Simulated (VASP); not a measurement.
InAs:

```
CELL_PARAMETERS angstrom
4.31140 0.00000 0.00000
-2.15570 3.73378 0.00000
0.00000 0.00000 7.08879
ATOMIC_POSITIONS crystal
In 0.66667 0.33333 0.50059
In 0.33333 0.66667 0.00059
As 0.66667 0.33333 0.87491
As 0.33333 0.66667 0.37491
```

Measurements of this composition are mostly on another form, of space group No. 216.

| Item | Value |
| --- | --- |
| Program | VASP 6.6.1 |
| Task | relaxation of cell and atoms |
| Functional | LDA |
| Potentials or basis | VASP PAW LDA potentials, release 64 (In_d, As) |
| Cutoff | 520 eV |
| k mesh | 9 × 9 × 6 |
| Occupations | gaussian, width 0.02 eV |
| Spin | no spin polarisation |

At the start: pressure -2.2 GPa; volume 28.53 Å³/atom.

Task: Where does the relaxation end?

Result: Over 9 steps the energy falls by 7.9 meV/atom and the volume is 27.41 Å³/atom (-3.9 %); space group P6_3mc (No. 186, to 0.05 Å).

The path:
```csv
step,energy change (eV),largest force (eV/Å),pressure (GPa),volume (Å³)
1,0.0000,0.0065,-2.19,114.11
2,-0.0258,0.0122,1.07,107.80
3,-0.0318,0.0062,0.00,109.64
4,-0.0318,0.0059,-0.05,109.73
5,-0.0318,0.0007,-0.05,109.72
6,-0.0318,0.0003,-0.05,109.72
7,-0.0318,0.0005,-0.03,109.70
8,-0.0318,0.0009,-0.01,109.66
9,-0.0318,0.0011,-0.01,109.65
```

Final structure:
```yaml
crystal:
  lattice:
    - [4.25470, 0.00000, 0.00000]
    - [-2.12735, 3.68468, 0.00000]
    - [0.00000, 0.00000, 6.99421]
  atoms:
    - { symbol: In, position: [0.66667, 0.33333, 0.50060] }
    - { symbol: In, position: [0.33333, 0.66667, 0.00060] }
    - { symbol: As, position: [0.66667, 0.33333, 0.87490] }
    - { symbol: As, position: [0.33333, 0.66667, 0.37490] }
```

Timing: the LDA cell relaxation behind this (4 atoms in its input) took 4.7 min on one MPI rank of Intel Xeon Platinum 8559C (Emerald Rapids). Launch command: `mpirun -np 1 vasp_std > vasp.out`. The host was shared with other jobs.
